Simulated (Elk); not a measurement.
# CdSe (Cadmoselite) (P6_3mc) in Elk: reference runs

Reference runs on CdSe (Cadmoselite): the cell as given.

All numbers are computed with Elk 11.2.3 (patched build); they aren't measurements. Logs are shortened: lines on timing, memory, paths and dates and some standing lists are left out, and cuts for length are marked.

**Measured values to compare with.**

From a printed reference work, data compilation, for a bulk crystal of CdSe at 2 K: band gap 1.841 eV.

How close the calculation comes is told below.

### 1 The structure

It takes space group P6_3mc (No. 186, hexagonal). The conventional cell has a = 4.300 Å, b = 4.300 Å, c = 7.020 Å, α = 90.00°, β = 90.00°, γ = 120.00°. Around Cd (site symmetry 3m) lie 4 Se at 2.61 to 2.70 Å. Around Se (site symmetry 3m) lie 4 Cd at 2.61 to 2.70 Å.

### 2 Single point, PBEsol

File elk.in:

```
tasks
  0
  33
  43
  53

xctype
  22

rgkmax
  10.0

gmaxvr
  20.0

lmaxapw
  10

lmaxo
  10

nrmtscf
  1.5

nxlo
  2

lorbcnd
  .true.

nempty
  8

epspot
  1e-06

epsengy
  1e-05

maxscl
  120

stype
  3

swidth
  0.001837466

tforce
  .true.

plot3d
  0 0 0
  1 0 0
  0 1 0
  0 0 1
  22 22 36

tshift
  .false.

sppath
  './'

avec
  8.12582233589 0.00000000000 0.00000000000
  -4.06291116795 7.03716856957 0.00000000000
  0.00000000000 0.00000000000 13.26587739487

atoms
  2
  'Cd.in'
  2
  0.6666666667 0.3333333333 0.5000000000   0.000 0.000 0.000
  0.3333333333 0.6666666667 0.0000000000   0.000 0.000 0.000
  'Se.in'
  2
  0.6666666667 0.3333333333 0.8850000000   0.000 0.000 0.000
  0.3333333333 0.6666666667 0.3850000000   0.000 0.000 0.000

ngridk
  7 7 4
```

File Cd.in:

```
 'Cd'                                       : spsymb
 'cadmium'                                  : spname
  -48.0000                                  : spzn
   204912.7176                              : spmass
  0.288675E-06    2.4000    41.8471    600    : rminsp, rmt, rmaxsp, nrmt
  15                                        : nstsp
   1   0   1   2.00000  T                   : nsp, lsp, ksp, occsp, spcore
   2   0   1   2.00000  T
   2   1   1   2.00000  T
   2   1   2   4.00000  T
   3   0   1   2.00000  T
   3   1   1   2.00000  T
   3   1   2   4.00000  T
   3   2   2   4.00000  T
   3   2   3   6.00000  T
   4   0   1   2.00000  T
   4   1   1   2.00000  F
   4   1   2   4.00000  F
   4   2   2   4.00000  F
   4   2   3   6.00000  F
   5   0   1   2.00000  F
   1                                        : apword
    0.1500   0  F                           : apwe0, apwdm, apwve
   0                                        : nlx
   5                                        : nlorb
   0   2                                    : lorbl, lorbord
    0.1500   0  F                           : lorbe0, lorbdm, lorbve
    0.1500   1  F
   1   2                                    : lorbl, lorbord
    0.1500   0  F                           : lorbe0, lorbdm, lorbve
    0.1500   1  F
   2   2                                    : lorbl, lorbord
    0.1500   0  F                           : lorbe0, lorbdm, lorbve
    0.1500   1  F
   1   2                                    : lorbl, lorbord
    0.1500   0  F                           : lorbe0, lorbdm, lorbve
   -2.3934   0  T
   2   2                                    : lorbl, lorbord
    0.1500   0  F                           : lorbe0, lorbdm, lorbve
   -0.4270   0  T
```

File Se.in:

```
 'Se'                                       : spsymb
 'selenium'                                 : spname
  -34.0000                                  : spzn
   143935.2749                              : spmass
  0.342997E-06    2.2200    37.1314    500    : rminsp, rmt, rmaxsp, nrmt
  12                                        : nstsp
   1   0   1   2.00000  T                   : nsp, lsp, ksp, occsp, spcore
   2   0   1   2.00000  T
   2   1   1   2.00000  T
   2   1   2   4.00000  T
   3   0   1   2.00000  T
   3   1   1   2.00000  T
   3   1   2   4.00000  T
   3   2   2   4.00000  F
   3   2   3   6.00000  F
   4   0   1   2.00000  F
   4   1   1   2.00000  F
   4   1   2   2.00000  F
   1                                        : apword
    0.1500   0  F                           : apwe0, apwdm, apwve
   0                                        : nlx
   5                                        : nlorb
   0   2                                    : lorbl, lorbord
    0.1500   0  F                           : lorbe0, lorbdm, lorbve
    0.1500   1  F
   1   2                                    : lorbl, lorbord
    0.1500   0  F                           : lorbe0, lorbdm, lorbve
    0.1500   1  F
   2   2                                    : lorbl, lorbord
    0.1500   0  F                           : lorbe0, lorbdm, lorbve
    0.1500   1  F
   2   2                                    : lorbl, lorbord
    0.1500   0  F                           : lorbe0, lorbdm, lorbve
   -1.9444   0  T
   0   2                                    : lorbl, lorbord
    0.1500   0  F                           : lorbe0, lorbdm, lorbve
   -0.6402   0  T
```

Potentials or basis: APW+lo converged.

Started as:

```console
> OMP_NUM_THREADS=8 elk
```

INFO.OUT:

```text
┌─────────────────────────┐
│ Elk code version 11.2.3 │
└─────────────────────────┘

All units are atomic (Hartree, Bohr, etc.)

┌─────────────────────────────────────────────────┐
│ Ground-state run starting from atomic densities │
└─────────────────────────────────────────────────┘

Lattice vectors :
   8.125822336       0.000000000       0.000000000
  -4.062911168       7.037168570       0.000000000
   0.000000000       0.000000000       13.26587739

Reciprocal lattice vectors :
  0.7732368550      0.4464285064      -0.000000000
   0.000000000      0.8928570127       0.000000000
   0.000000000      -0.000000000      0.4736351106

Unit cell volume      :    758.5797691
Brillouin zone volume :   0.3269929196

Muffin-tin inner radius fraction :   0.1000000000E-01

Nuclei treated as point charges

Species : 1 (Cd)
 parameters loaded from : Cd.in
 name : cadmium
 nuclear charge    :   -48.00000000
 electronic charge :    48.00000000
 atomic mass :    204912.7176
 muffin-tin radius :    2.400000000
 number of radial points in muffin-tin :    897
 inner part over the whole radius :   0.9916547082E-02
 number on inner part of muffin-tin    :    644
 approximate nuclear radius :   0.8708852602E-04
 number of mesh points to nuclear radius :    336
 atomic positions (lattice), magnetic fields (Cartesian) :
  1 :   0.66666667  0.33333333  0.50000000    0.00000000  0.00000000  0.00000000
  2 :   0.33333333  0.66666667  0.00000000    0.00000000  0.00000000  0.00000000

Species : 2 (Se)
 parameters loaded from : Se.in
 name : selenium
 nuclear charge    :   -34.00000000
 electronic charge :    34.00000000
 atomic mass :    143935.2749
 muffin-tin radius :    2.220000000
 number of radial points in muffin-tin :    749
 inner part over the whole radius :   0.9809803453E-02
 number on inner part of muffin-tin    :    534
 approximate nuclear radius :   0.7785908700E-04
 number of mesh points to nuclear radius :    272
 atomic positions (lattice), magnetic fields (Cartesian) :
  1 :   0.66666667  0.33333333  0.88500000    0.00000000  0.00000000  0.00000000
  2 :   0.33333333  0.66666667  0.38500000    0.00000000  0.00000000  0.00000000

Total number of atoms per unit cell :    4
Total muffin-tin volume :    207.4711810
 ratio of muffin-tin to unit cell volume :   0.2734994913

Spin treatment :
 spin-unpolarised

Number of Bravais lattice symmetries :   24
Number of crystal symmetries         :   12
Crystal has no inversion symmetry
Complex Hermitian eigensolver will be used

k-point grid :      7     7     4
k-point offset :    0.000000000       0.000000000       0.000000000
k-point set is reduced with full crystal symmetry group
Total number of k-points :       32

Muffin-tin radius times maximum |G+k| :    10.00000000
 using average radius
Maximum |G+k| for APW functions       :    4.329004329
Maximum (1/2)|G+k|²                   :    9.370139240
Maximum |G| for potential and density :    20.00000000
Constant for pseudocharge density :   12
 order of it for each species :   19  19
 order of it for pair densities of each species (exact exchange by exxq0 0: 23) :   19  18
Radial integration step length :    1

G-vector grid sizes :     54    54    90
Number of G-vectors :   102529

Maximum angular momentum used for
 APW functions            :   10
 outer part of muffin-tin :   10
 inner part of muffin-tin :    2

Total nuclear charge    :   -164.0000000
Total core charge       :    96.00000000
Total valence charge    :    68.00000000
Total excess charge     :    0.000000000
Total electronic charge :    164.0000000

Effective Wigner radius, rₛ :    1.033608962

Number of empty states         :     32
Total number of valence states :     67
Total number of core states    :     96

Conduction state local-orbitals added automatically
Third-order local-orbitals added for an l without core states : F
Total number of local-orbitals :    612

Exchange-correlation functional :     22     0     0
 PBEsol, Phys. Rev. Lett. 100, 136406 (2008)
 gradient requirement :    1
 generalised gradient approximation (GGA)

Smearing type :    3
[... 16 lines left out ...]

Energies :
 Fermi                       :     0.21541202096999E-01
 sum of occupied eigenvalues :     -9549.9833296945
 electron kinetic            :      16697.391472649
 core electron kinetic       :      15911.735774086
 Coulomb                     :     -32265.575503380
 Coulomb potential           :     -25611.502397030
 nuclear-nuclear             :     -1605.5548196636
 electron-nuclear            :     -35737.313674069
 Madelung                    :     -19459.824304865
 xc potential                :     -635.87240531306
 exchange                    :     -467.27268401954
 correlation                 :     -9.6192804220492
 electron entropic           :    -0.17605115261736E-07
 total energy                :     -16045.075995191

Density of states at Fermi energy :   0.4259220106E-03
 (states/Hartree/unit cell)
[... 6 lines left out ...]
Charges :
 core                        :    96.00000000
 valence                     :    68.00000000
 interstitial                :    7.516968183
 muffin-tins (core leakage)
  species : 1 (Cd)
   atom 1                    :    46.07011583     (  0.7388152022E-03)
   atom 2                    :    46.07011583     (  0.7388152022E-03)
  species : 2 (Se)
   atom 1                    :    32.17140008     (  0.1913876459E-03)
   atom 2                    :    32.17140008     (  0.1913876459E-03)
 total in muffin-tins        :    156.4830318
 total calculated charge     :    163.9981444
 total charge                :    164.0000000
 error                       :   0.1855647659E-02

┌─────────────────┐
│ Loop number : 2 │
└─────────────────┘

Energies :
 Fermi                       :     0.22579419791417E-01
 sum of occupied eigenvalues :     -9549.8920805997
 electron kinetic            :      16697.083320777
 core electron kinetic       :      15911.506480254
 Coulomb                     :     -32265.652836548
 Coulomb potential           :     -25611.441752248
 nuclear-nuclear             :     -1605.5548196636
 electron-nuclear            :     -35737.526503964
 Madelung                    :     -19459.931960424
 xc potential                :     -635.53364912942
 exchange                    :     -467.27667978787
 correlation                 :     -9.6193872343765
 electron entropic           :    -0.18926964530577E-07
 total energy                :     -16045.465582812

Density of states at Fermi energy :   0.4608552300E-03
 (states/Hartree/unit cell)
[... 6 lines left out ...]
Charges :
 core                        :    96.00000000
 valence                     :    68.00000000
 interstitial                :    7.518395340
 muffin-tins (core leakage)
  species : 1 (Cd)
   atom 1                    :    46.07344993     (  0.7380857949E-03)
   atom 2                    :    46.07344993     (  0.7380857949E-03)
  species : 2 (Se)
   atom 1                    :    32.16735240     (  0.1914423707E-03)
   atom 2                    :    32.16735240     (  0.1914423707E-03)
 total in muffin-tins        :    156.4816047
 total calculated charge     :    163.9981457
 total charge                :    164.0000000
 error                       :   0.1854300624E-02

RMS change in Kohn-Sham potential (target) :   0.1083444576     (  0.1000000000E-05)
Absolute change in total energy (target)   :   0.3895876211     (  0.1000000000E-04)

[... 14 loops left out; their totals and residuals stand in TOTENERGY.OUT and RMSDVS.OUT ...]

┌──────────────────┐
│ Loop number : 17 │
└──────────────────┘

Energies :
 Fermi                       :     0.13392983638234
 sum of occupied eigenvalues :     -9534.8535005758
 electron kinetic            :      16700.691111623
 core electron kinetic       :      15911.755794672
 Coulomb                     :     -32267.800986257
 Coulomb potential           :     -25608.890425670
 nuclear-nuclear             :     -1605.5548196636
 electron-nuclear            :     -35743.999600030
 Madelung                    :     -19463.355773422
 xc potential                :     -626.65418652862
 exchange                    :     -467.39892855147
 correlation                 :     -9.6236342152153
 electron entropic           :    -0.16439565908634E-05
 total energy                :     -16044.132439045

Density of states at Fermi energy :   0.6778535165E-01
 (states/Hartree/unit cell)
[... 6 lines left out ...]
Charges :
 core                        :    96.00000000
 valence                     :    68.00000000
 interstitial                :    7.597949561
 muffin-tins (core leakage)
  species : 1 (Cd)
   atom 1                    :    46.22057909     (  0.7092747416E-03)
   atom 2                    :    46.22057909     (  0.7092747416E-03)
  species : 2 (Se)
   atom 1                    :    31.98044613     (  0.1903401771E-03)
   atom 2                    :    31.98044613     (  0.1903401771E-03)
 total in muffin-tins        :    156.4020504
 total calculated charge     :    163.9982050
 total charge                :    164.0000000
 error                       :   0.1794976386E-02

RMS change in Kohn-Sham potential (target) :   0.6148374763E-08 (  0.1000000000E-05)
Absolute change in total energy (target)   :   0.4352679753E-05 (  0.1000000000E-04)

Convergence targets achieved

┌──────────────────┐
│ Loop number : 18 │
└──────────────────┘

Energies :
 Fermi                       :     0.13392983549522
 sum of occupied eigenvalues :     -9534.8535004195
 electron kinetic            :      16700.691111745
 core electron kinetic       :      15911.755794640
 Coulomb                     :     -32267.800986236
 Coulomb potential           :     -25608.890425667
 nuclear-nuclear             :     -1605.5548196636
 electron-nuclear            :     -35743.999600002
 Madelung                    :     -19463.355773403
 xc potential                :     -626.65418649792
 exchange                    :     -467.39892854894
 correlation                 :     -9.6236342151398
 electron entropic           :    -0.16439560724835E-05
 total energy                :     -16044.132438899

Density of states at Fermi energy :   0.6778532692E-01
 (states/Hartree/unit cell)
[... 6 lines left out ...]
Charges :
 core                        :    96.00000000
 valence                     :    68.00000000
 interstitial                :    7.597949560
 muffin-tins (core leakage)
  species : 1 (Cd)
   atom 1                    :    46.22057909     (  0.7092747380E-03)
   atom 2                    :    46.22057909     (  0.7092747380E-03)
  species : 2 (Se)
   atom 1                    :    31.98044613     (  0.1903401792E-03)
   atom 2                    :    31.98044613     (  0.1903401792E-03)
 total in muffin-tins        :    156.4020504
 total calculated charge     :    163.9982050
 total charge                :    164.0000000
 error                       :   0.1794976383E-02

┌──────────────────────────────┐
│ Self-consistent loop stopped │
└──────────────────────────────┘

Warning : core states of species 1 leak from the muffin-tin :   0.7092747380E-03

Warning : core states of species 2 leak from the muffin-tin :   0.1903401792E-03

Wrote STATE.OUT

Warning : forces can be off the total's slope at a low rgkmax or by a GGA

Forces :
 species :    1 (Cd)
  atom :    1
   Hellmann-Feynman          :    -0.00000000    0.00000000   -0.03148848
   IBS                       :     0.00000000    0.00000000    0.03664063
   total force               :     0.00000000    0.00000000    0.00515215
   total magnitude           :     0.00515215
  atom :    2
   Hellmann-Feynman          :     0.00000000    0.00000000   -0.03148848
   IBS                       :    -0.00000000   -0.00000000    0.03664063
   total force               :     0.00000000    0.00000000    0.00515215
   total magnitude           :     0.00515215
 species :    2 (Se)
  atom :    1
   Hellmann-Feynman          :    -0.00000000   -0.00000000   -0.04705508
   IBS                       :     0.00000000    0.00000000    0.04190293
   total force               :     0.00000000    0.00000000   -0.00515215
   total magnitude           :     0.00515215
  atom :    2
   Hellmann-Feynman          :     0.00000000    0.00000000   -0.04705508
   IBS                       :    -0.00000000   -0.00000000    0.04190293
   total force               :    -0.00000000   -0.00000000   -0.00515215
   total magnitude           :     0.00515215
```

Wall time 13 min (8 threads of Intel Xeon at 2.50GHz (Skylake/Cascade Lake), shared host); peak memory 1.6 GiB.

What came out:

```
Free energy            : -436583.0848 eV
Largest force          : 0.265 eV/Å
Band gap on the k mesh : 0.58 eV, direct
```

Forces on the atoms (eV/Å):
```
Cd   0.000  0.000  0.265
Cd   0.000  0.000  0.265
Se   0.000  0.000 -0.265
Se   0.000  0.000 -0.265
```

Caveat: forces at this basis size can be off by some per cent; some core charge leaks from the spheres.

### 3 How close it comes

Step 2. Measured gap of CdSe: 1.841 eV (2 K; a printed reference work, data compilation). This calculation gives 0.58 eV (-1.27 eV). So large a miss can be the level of theory's own, or it may mean another phase, state or a wrong row. Spin-orbit coupling on Cd, Se is left out. The value is that of PBEsol, without temperature or zero-point motion. Semilocal functionals fall short of measured gaps as a rule.
